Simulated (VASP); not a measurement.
**TiH2: single point with PBE**

TiH2:

```xyz
3
Lattice="-1.5965 1.5965 2.1335 1.5965 -1.5965 2.1335 1.5965 1.5965 -2.1335" Properties=species:S:1:pos:R:3 pbc="T T T"
Ti    0.0000    0.0000    0.0000
H     1.5965    0.0000    1.0668
H     0.0000    1.5965    1.0668
```

```yaml
Program: VASP 6.6.1
Task: single point
Functional: PBE
Potentials_or_basis: VASP PAW PBE potentials, release 64 (Ti_sv, H)
Cutoff: 520 eV
k_mesh: 12 × 12 × 12
Occupations: gaussian, width 0.02 eV
Spin: no spin polarisation
```

* Pressure: -1.1 GPa
* Band gap on the k mesh: none (metal or under the smearing width)

Stress tensor (GPa, compression positive):
```
-0.89  0.00  0.00
 0.00 -0.89  0.00
 0.00  0.00 -1.42
```

Levels at points of the mesh, in eV from the Fermi level:
```csv
k point,band 3,band 4,band 5,band 6,band 7,band 8,band 9,band 10,band 11,band 12
"(0.00, 0.00, 0.00)",-33.34,-33.32,-10.50,-0.33,-0.33,-0.05,0.53,1.27,1.68,14.16
"(0.50, 0.00, 0.00)",-33.40,-33.36,-7.27,-5.16,-0.36,0.08,2.18,2.36,4.75,6.85
"(0.50, 0.50, 0.00)",-33.45,-33.44,-5.73,-5.47,-2.99,2.23,2.36,2.54,6.80,7.70
"(0.50, 0.50, 0.50)",-33.49,-33.49,-6.24,-4.70,-2.91,2.35,2.41,2.41,7.12,7.12
```

Wall time 25 s on 1 thread of Intel(R) Xeon(R) Platinum 8488C (Sapphire Rapids), with other jobs on the host, peak memory 0.17 GiB.
